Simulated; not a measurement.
**Debugging a calculation of Na3Hg**

Intended: Na3Hg, PBE, plane waves and PAW. The input:

```yaml
crystal:
  lattice:
    - [2.6879189201, 1.5518707121, 4.4008642451]
    - [-2.6879189201, 1.5518707121, 4.4008642451]
    - [0.0, -3.1037414242, 4.4008642451]
  atoms:
    - { symbol: Na, position: [0.5, 0.5, 0.5] }
    - { symbol: Na, position: [0.25036558, 0.25036558, 0.25036558] }
    - { symbol: Na, position: [0.74963442, 0.74963442, 0.74963442] }
    - { symbol: Hg, position: [0.0, 0.0, 0.0] }
basis:
  ecutwfc: 420
kpoints:
  mp_grid: { grid: [9, 9, 9] }
hamiltonian:
  xc: pbe
scf:
  occupations: { method: gaussian, width: 0.1 }
output:
  forces: true
  stress: true
  eigenvalues: true
magnetization:
  spin_orbit: true
```

The program printed:

```text
Error: inconsistent input (magnetization.spin_orbit, magnetization.noncollinear): true requires noncollinear: true — spin–orbit coupling acts on 2-spinor wavefunctions; set both flags
```

Problem. What is wrong, and how is it cured?

Solution. The fault is spin-orbit coupling without non-collinear spin. The coupling acts on two-component spinors. The cure is the spin-orbit key removed, as no coupling was intended (to keep it, non-collinear spin must be switched on).

Fix:

```diff
-magnetization:
-  spin_orbit: true
```

With the mended input the run converges and gives a largest force of 0.006 eV/Å, a pressure of 0.76 GPa.